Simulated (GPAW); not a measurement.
Runs of GPAW 26.7.0 on ScF3. It takes space group Pm-3m (No. 221, cubic). The conventional cell has a = 4.012 Å, b = 4.012 Å, c = 4.012 Å, α = 90.00°, β = 90.00°, γ = 90.00°. Sc (site symmetry m-3m) has 6 F at 2.01 Å as nearest neighbours. Around F (site symmetry 4/mmm) lie 2 Sc at 2.01 Å. 

```tsv
task	level	potentials or basis	band path	band points	data set	gap on the mesh (eV)	pressure (GPa)	V0 of scaled cells (Å³/atom)	B0 (GPa)
band structure	AM05	PAW data sets generated in the run's folder for this functional, pw	GXMGRX,MR	80	-	6.27	0.2	-	-
equation of state	PBE	GPAW PAW data sets (gpaw-data 1.2.1), pw	-	-	-	-	-	(b)	91
equation of state	LDA	PAW data sets generated in the run's folder for this functional, pw	-	-	-	-	-	15.63	(c)
band structure	PBE	GPAW PAW data sets (gpaw-data 1.2.1), newer versions, pw	GXMGRX,MR	80	F v2	6.33	3.0	-	-
band structure	PBEint	PAW data sets generated in the run's folder for this functional, pw	GXMGRX,MR	80	-	6.30	1.3	-	-
equation of state	vdW-DF-cx	GPAW PAW data sets (gpaw-data 1.2.1), pw	-	-	-	-	-	(a)	92
```

Alike in all rows: no spin polarisation; cell as given; k mesh 6 × 6 × 6; cutoff (eV) 800; smearing fermi-dirac 0.05 eV.

**Question.** Fill in the values left out.

**Answer.** (a) 16.55; (b) 16.76; (c) 105.

Caveats: the PAW data sets were made with another functional, which shifts forces and pressure a little (some runs).

Wall time of the runs with 4 atoms in the input: PBE band structure, 61 s; AM05 band structure, 66 s; PBEint band structure, 85 s; PBE equation of state, 1.9 min; vdW-DF-cx equation of state, 1.9 min; LDA equation of state, 2.3 min. They ran on one thread of AMD EPYC 9R45 (Zen 5) or Intel Xeon 6975P-C (Granite Rapids). The times give a sense of scale, and aren't a controlled comparison. The hosts were shared with other jobs, which can slow a run.
